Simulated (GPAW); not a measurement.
# HfC (Fm-3m) in GPAW: single point with GLLB-SC

Aim: the single point of HfC with GLLB-SC.

All numbers are computed with GPAW 26.7.0; they aren't measurements. Logs are shortened: lines on timing, memory, paths and dates and some standing lists are left out, and cuts for length are marked. The log counts tension as positive stress, the text compression.

**1. Starting point**

The structure is cubic, space group Fm-3m (No. 225). Conventional cell: a = 4.650 Å, b = 4.650 Å, c = 4.650 Å, α = 90.00°, β = 90.00°, γ = 90.00°. Hf (site symmetry m-3m) has 6 C at 2.33 Å as nearest neighbours. Around C (site symmetry m-3m) lie 6 Hf at 2.33 Å.

**2. Single point, GLLB-SC**

run.py reads:

```python
from ase.dft.bandgap import bandgap
from ase.io import write
from ase.spacegroup import crystal
from gpaw import GPAW, PW

# Hf 4b
# C 4a
atoms = crystal(['Hf', 'C'],
                basis=[[0.5, 0.0, 0.0],
                       [0.0, 0.0, 0.0]],
                spacegroup=225, setting=1,  # Fm-3m
                cellpar=[4.65, 4.65, 4.65, 90.0, 90.0, 90.0],
                primitive_cell=True)

calc = GPAW(mode=PW(650),
            xc='GLLBSC',
            kpts={'size': (8, 8, 8), 'gamma': True},
            occupations={'name': 'fermi-dirac', 'width': 0.05},
            nbands=18,
            maxiter=120,
            txt='gpaw.txt')
atoms.calc = calc
energy = atoms.get_potential_energy()
calc.write('gs.gpw')
write('result.traj', atoms)
print('Fermi level:', round(calc.get_fermi_level(), 4), 'eV')
print(f'Gap: {bandgap(calc)[0]:.4f} eV, direct: {bandgap(calc, direct=True)[0]:.4f} eV')
```

Potentials or basis: the program's PAW data sets (release 1.2.1) made for this functional, pw.

Command:

```sh
$ OMP_NUM_THREADS=1 python run.py
```

gpaw.txt:

```text
___ ___ ___ _ _ _
 |   |   |_  | | | |
 | | | | | . | | | |
 |__ |  _|___|_____|  26.7.0
 |___|_|

Input parameters:
  kpts: {gamma: True,
         size: (8, 8, 8)}
  maxiter: 120
  mode: {ecut: 650.0,
         name: pw}
  nbands: 18
  occupations: {name: fermi-dirac,
                width: 0.05}
  xc: GLLBSC

System changes: positions, numbers, cell, pbc, initial_charges, initial_magmoms

Initialize ...

species:
  Hf:
    name:    Hafnium
    Z:       72.0
    valence: 12
    core:    60
    charge:  0.0  # [|e|]
    compensation charges:
      type: gauss
      rc: 0.41  # [Å]
      lmax: 2
    cutoffs:
      filter: 2.36  # [Å]
      core: 3.84  # [Å]
    projectors
    | kind |    occ | energy [eV] | rcut [Å] |
    |------|--------|-------------|----------|
    |   5s |  2.000 |     -67.812 |    1.397 |
    |   6s |  2.000 |      -5.662 |    1.397 |
    |   5p |  6.000 |     -36.164 |    1.307 |
    |   6p |  0.000 |      -1.638 |    1.307 |
    |   5d |  2.000 |      -2.986 |    1.334 |
    |    d |        |      24.226 |    1.334 |

    Using partial waves for Hf as LCAO basis

  C:
    name:    Carbon
    Z:       6.0
    valence: 4
    core:    2
    charge:  0.0  # [|e|]
    compensation charges:
      type: gauss
      rc: 0.20  # [Å]
      lmax: 2
    cutoffs:
      filter: 1.14  # [Å]
      core: 1.14  # [Å]
    projectors
    | kind |    occ | energy [eV] | rcut [Å] |
    |------|--------|-------------|----------|
    |   2s |  2.000 |     -16.165 |    0.635 |
    |   2p |  2.000 |      -7.173 |    0.635 |
    |    s |        |      11.046 |    0.635 |
    |    p |        |      20.038 |    0.635 |
    |    d |        |       0.000 |    0.635 |

    Using partial waves for C as LCAO basis

Reference energy: -410786.567157  # eV

Spin-paired calculation

Convergence criteria:
 Maximum [total energy] change in last 3 cyles: 0.0005 eV / valence electron
 Maximum integral of absolute [dens]ity change: 0.0001 electrons / valence electron
 Maximum integral of absolute [eigenst]ate change: 4e-08 eV^2 / valence electron
 Maximum number of scf [iter]ations: 120
 (Square brackets indicate name in SCF output, whereas a 'c' in
 the SCF output indicates the quantity has converged.)

Symmetries present (total): 48

  ( 1  0  0)  ( 1  0  0)  ( 1  0  0)  ( 1  0  0)  ( 1  0 -1)  ( 1  0 -1)
  ( 1  0 -1)  ( 1 -1  0)  ( 0  1  0)  ( 0  0  1)  ( 1  0  0)  ( 1 -1  0)
  ( 1 -1  0)  ( 1  0 -1)  ( 0  0  1)  ( 0  1  0)  ( 1 -1  0)  ( 1  0  0)

  ( 1  0 -1)  ( 1  0 -1)  ( 1 -1  0)  ( 1 -1  0)  ( 1 -1  0)  ( 1 -1  0)
  ( 0  1 -1)  ( 0  0 -1)  ( 1  0  0)  ( 1  0 -1)  ( 0 -1  1)  ( 0 -1  0)
  ( 0  0 -1)  ( 0  1 -1)  ( 1  0 -1)  ( 1  0  0)  ( 0 -1  0)  ( 0 -1  1)

  ( 0  1  0)  ( 0  1  0)  ( 0  1  0)  ( 0  1  0)  ( 0  1 -1)  ( 0  1 -1)
  ( 1  0  0)  ( 0  1 -1)  ( 0  0  1)  (-1  1  0)  ( 1  0 -1)  ( 0  1  0)
  ( 0  0  1)  (-1  1  0)  ( 1  0  0)  ( 0  1 -1)  ( 0  0 -1)  (-1  1  0)

  ( 0  1 -1)  ( 0  1 -1)  ( 0  0  1)  ( 0  0  1)  ( 0  0  1)  ( 0  0  1)
  ( 0  0 -1)  (-1  1  0)  ( 1  0  0)  ( 0  1  0)  ( 0 -1  1)  (-1  0  1)
  ( 1  0 -1)  ( 0  1  0)  ( 0  1  0)  ( 1  0  0)  (-1  0  1)  ( 0 -1  1)

  ( 0  0 -1)  ( 0  0 -1)  ( 0  0 -1)  ( 0  0 -1)  ( 0 -1  1)  ( 0 -1  1)
  ( 1  0 -1)  ( 0  1 -1)  ( 0 -1  0)  (-1  0  0)  ( 1 -1  0)  ( 0  0  1)
  ( 0  1 -1)  ( 1  0 -1)  (-1  0  0)  ( 0 -1  0)  ( 0 -1  0)  (-1  0  1)

  ( 0 -1  1)  ( 0 -1  1)  ( 0 -1  0)  ( 0 -1  0)  ( 0 -1  0)  ( 0 -1  0)
  ( 0 -1  0)  (-1  0  1)  ( 1 -1  0)  ( 0  0 -1)  ( 0 -1  1)  (-1  0  0)
  ( 1 -1  0)  ( 0  0  1)  ( 0 -1  1)  (-1  0  0)  ( 1 -1  0)  ( 0  0 -1)

  (-1  1  0)  (-1  1  0)  (-1  1  0)  (-1  1  0)  (-1  0  1)  (-1  0  1)
  ( 0  1  0)  ( 0  1 -1)  (-1  0  1)  (-1  0  0)  ( 0  0  1)  ( 0 -1  1)
  ( 0  1 -1)  ( 0  1  0)  (-1  0  0)  (-1  0  1)  ( 0 -1  1)  ( 0  0  1)

  (-1  0  1)  (-1  0  1)  (-1  0  0)  (-1  0  0)  (-1  0  0)  (-1  0  0)
  (-1  1  0)  (-1  0  0)  ( 0  0 -1)  ( 0 -1  0)  (-1  1  0)  (-1  0  1)
  (-1  0  0)  (-1  1  0)  ( 0 -1  0)  ( 0  0 -1)  (-1  0  1)  (-1  1  0)

512 k-points: 8 x 8 x 8 Monkhorst-Pack grid + [1/16,1/16,1/16]
29 k-points in the irreducible part of the Brillouin zone
       k-points in crystal coordinates                weights
   0:     0.00000000    0.00000000    0.00000000          1/512
   1:     0.12500000    0.12500000    0.00000000          6/512
   2:     0.12500000    0.12500000    0.12500000          8/512
   3:     0.25000000    0.12500000    0.12500000         12/512
   4:     0.25000000    0.25000000    0.00000000          6/512
   5:     0.25000000    0.25000000    0.12500000         24/512
   6:     0.25000000    0.25000000    0.25000000          8/512
   7:     0.37500000    0.25000000   -0.37500000         24/512
   8:     0.37500000    0.25000000    0.12500000         24/512
   9:     0.37500000    0.25000000    0.25000000         24/512
          ...
  28:     0.50000000    0.50000000    0.50000000          4/512

Wave functions: Plane wave expansion
  Cutoff energy: 650.000 eV
  Number of coefficients (min, max): 931, 960
  Pulay-stress correction: 0.000000 eV/Ang^3 (de/decut=0.000000)
  Using FFTW library
  ScaLapack parameters: grid=1x1, blocksize=None
  Wavefunction extrapolation:
    Improved wavefunction reuse through dual PAW basis

Occupation numbers: Fermi-Dirac:
  width: 0.0500  # eV

Eigensolver
   Davidson(niter=2)

Densities:
  Coarse grid: 20*20*20 grid
  Fine grid: 40*40*40 grid
  Total Charge: 0.000000

Density mixing:
  Method: separate
  Backend: msr1
  Linear mixing parameter: 0.05
  old densities: 10
  Width of damping distribution: 1.1
  Damping of long wavelength oscillations: 20

Hamiltonian:
  XC and Coulomb potentials evaluated on a 40*40*40 grid
  Using the GLLBSC Exchange-Correlation functional
  External potential:
    NoExternalPotential

XC parameters: GLLBSC functional being used consists of
  -----------------------------------------------------------------------
  | Weight | Module     | Description                                   |
  -----------------------------------------------------------------------
  |  1.000 | SCREENING  | GGA_X_PBE_SOL with 2 nearest neighbor stencil |
  |  1.000 | RESPONSE   | eps=0.0500 eV                                 |
  |  1.000 | XC         | GGA_C_PBE_SOL with 2 nearest neighbor stencil |
  -----------------------------------------------------------------------

Number of atoms: 2
Number of atomic orbitals: 17
Number of bands in calculation: 18
Number of valence electrons: 16
Bands to converge: occupied

... initialized

Initializing position-dependent things.

Density initialized from atomic densities
Creating initial wave functions:
  17 bands from LCAO basis set
  1 band from random numbers

               Hf

       C

Atomic positions and initial magnetic moments

Positions:
   0 Hf     2.325000    2.325000    2.325000    ( 0.0000,  0.0000,  0.0000)
   1 C      0.000000    0.000000    0.000000    ( 0.0000,  0.0000,  0.0000)

Unit cell:
           periodic     x           y           z      points  spacing
  1. axis:    yes    0.000000    2.325000    2.325000    20     0.1342
  2. axis:    yes    2.325000    0.000000    2.325000    20     0.1342
  3. axis:    yes    2.325000    2.325000    0.000000    20     0.1342

  Lengths:   3.288047   3.288047   3.288047
  Angles:   60.000000  60.000000  60.000000

Effective grid spacing dv^(1/3) = 0.1465

iter:   1   -23.368555
iter:   2   -23.765457   -1.01  -0.82
iter:   3   -20.537309   -0.87  -0.81
iter:   4   -19.996867   -1.97  -0.96
iter:   5   -21.766185   -0.33  -1.40
iter:   6   -19.673202   -1.52  -1.32
iter:   7   -19.320676   -1.77  -1.50
iter:   8   -19.333699   -3.18  -2.72
iter:   9   -19.322307   -4.30  -2.62
iter:  10   -19.302841   -4.31  -2.77
iter:  11   -19.307869   -6.00  -3.20
iter:  12   -19.308422c  -6.78  -4.32c
iter:  13   -19.308172c  -8.64c -4.25c

Converged after 13 iterations.

Dipole moment: (-0.000000, -0.000000, -0.000000) |e|*Ang

Energy contributions relative to reference atoms: (reference = -410786.567157)

Kinetic:        +23.940625
Potential:      -24.503642
External:        +0.000000
XC:             -18.650352
Entropy (-ST):   -0.002013
Local:           -0.093796
SIC:             +0.000000
--------------------------
Free energy:    -19.309179
Extrapolated:   -19.308172

GLLBSC response reference energy: 9.92058 eV (from Fermi level)

Showing only first 2 kpts
 Kpt  Band  Eigenvalues  Occupancy
  0     6     10.91322    0.00000
  0     7     10.91322    0.00000
  0     8     11.75772    0.00000
  0     9     11.75772    0.00000

  1     6     10.01198    0.27813
  1     7     10.01198    0.27812
  1     8     11.08084    0.00000
  1     9     13.39105    0.00000

Fermi level: 9.92082

No gap
No difference between direct/indirect transitions
Writing to gs.gpw (mode='')
```

Run time: 9.7 s. Hardware: 1 thread of AMD EPYC 7R43 (Zen 3), shared host; peak memory 0.16 GiB.

What came out:

| Item | Value |
| --- | --- |
| Band gap on the k mesh, Kohn-Sham part alone | none (metal or under the smearing width) |

Caveat: a model potential gives levels but no total energy.
